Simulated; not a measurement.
RhH: strain energy, fitted

RhH, Fm-3m, a = 3.990 Å. The structure is a Materials Project entry; whether it is the stable form wasn't checked. The program: PBEsol, PAW, 420 eV, Γ-centred 14×14×10 mesh on 4 atoms, Gaussian smearing 0.10 eV; no spin polarisation. Series: biaxial strain in the a-b plane, c and atoms relaxed; x is the strain in per cent. The axes a, b, c are those of the computed cell (2.821, 2.821, 3.990 Å), along [1 1 0], [-1 1 0], [0 0 1] of the cell named above. y is the free energy over the unstrained cell, V0 = 7.938 Å³/atom.

```tsv
x (%)	y (meV/atom)
-4.5	?
-3.0	14.89
-1.5	3.21
0.0	0.00
1.5	3.23
3.0	11.26
4.5	23.22
```

Problem. Fit y = c2 x² + c3 x³ to the other rows, turn c2 into a modulus, and predict the missing energy.

Solution. Least squares on the rows shown. y = 1.4496 x² − 0.067140 x³. In eV per unit strain² c2 is 14.50; M is the biaxial modulus (E = M V0 ε²): 14.50 × 160.2 / (7.938) = 293 GPa. At x = -4.5 the fit asked for gives 35.47 meV/atom. The run gave 37.38 meV/atom, so the fit is 1.91 meV/atom too low, 5.1 % of the span of the series, against an rms of 0.15 meV/atom on the fitted rows. The row lies outside the fitted range. With a term in x⁴ added, a fit to the same known rows predicts 35.35 meV/atom, no real gain.

Wall-clock times with 4 atoms in the input, where recorded: PBEsol single point, 7.5 s; PBEsol cell relaxation (6 runs), 58 to 96 s each. They ran on one thread (processor not recorded). Launch command of the longest: `dft run input.yaml --threads 1 --pin off --max-ram 1331MiB --backend cpu --events-out ev --progress --plain --runs-dir out`. This isn't a like-for-like benchmark. The program was a development build.
